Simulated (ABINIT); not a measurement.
Here is an ABINIT 10.8.3 (patched build) calculation.

Contents of run.abi:

```
# Pseudopotentials
pp_dirpath "./"
pseudos "Au.GGA_PBE-JTH.xml, Ti.GGA_PBE-JTH.xml"

# Structure
acell 3*1.0
rprim
     5.6436215806     0.0000000000     0.0000000000
    -2.8218107903     4.8875196581     0.0000000000
     0.0000000000     0.0000000000     8.6058467866
ntypat 2
znucl 79 22
natom 2
typat 1 2
xcart
    -0.0000000001     1.7242426807     2.2770090000
     0.0000000000     0.0000000000     0.0000000000 Angstrom

# Plane-wave basis
ecut 24.0
pawecutdg 46.0

# k points
kptopt 1
ngkpt 10 10 6
nshiftk 1
shiftk 0.0 0.0 0.0

# Exchange and correlation
ixc -497498
usekden 1
pawxcdev 0

# Bands and occupations
nband 16
occopt 3
tsmear 0.00183747

# SCF cycle
nstep 100
tolvrs 1.0e-7

# Output
iomode 3
prtwf 0
prteig 0
prtebands 0
enunit 1
prtden 1
prtvha 1
prtvclmb 1
prtpot 1
```

Potentials or basis: JTH PAW PBE v2.0.

The run is started by

```sh
$ abinit run.abi > log 2>&1
```

**Question.** Predict the band gap on the k mesh.

**Answer.** None (metal or under the smearing width).

**Question.** What does it give for the pressure?

**Answer.** -1.0 GPa.

Stress tensor (GPa, compression positive):
```
-0.10  0.00  0.00
 0.00 -0.10  0.00
 0.00  0.00 -2.70
```

Caveat: the PAW data sets were made with another functional, which shifts forces and pressure a little. Spin-orbit coupling is left out, which matters for the levels of Au.

Time and hardware: the r2SCAN single point behind this (2 atoms in its input) took 3.6 min of wall time on one thread of Arm Neoverse V1. The host was shared, so the time is rough.
